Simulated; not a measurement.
Input and command of a plane-wave DFT calculation:

```yaml
crystal:
  lattice:
    - [3.2418884356, 0.0, 0.0]
    - [0.0, 3.2418884356, 0.0]
    - [0.0, 0.0, 3.2418884356]
  atoms:
    - { symbol: Ti, position: [0.5, 0.5, 0.5] }
    - { symbol: Au, position: [0.0, 0.0, 0.0] }
basis:
  ecutwfc: 500
kpoints:
  mp_grid: { grid: [16, 16, 16] }
hamiltonian:
  xc: r2scan
scf:
  occupations: { method: gaussian, width: 0.1 }
output:
  forces: true
  stress: true
  eigenvalues: true
```

```bash
dft run input.yaml --threads 1 --pin off --max-ram 2560MiB --backend cpu --events-out ev --progress --plain --runs-dir out
```

Processor: Arm Neoverse V2, 1 thread, on a host shared with other jobs.

How long does it run, and how much memory does it take?

About 11 s on 1 thread of Arm Neoverse V2 (shared host), peak memory 0.46 GiB. It solves 20 bands at 165 k points (the mesh reduced by symmetry) with about 847 plane waves, in 8 SCF iterations.
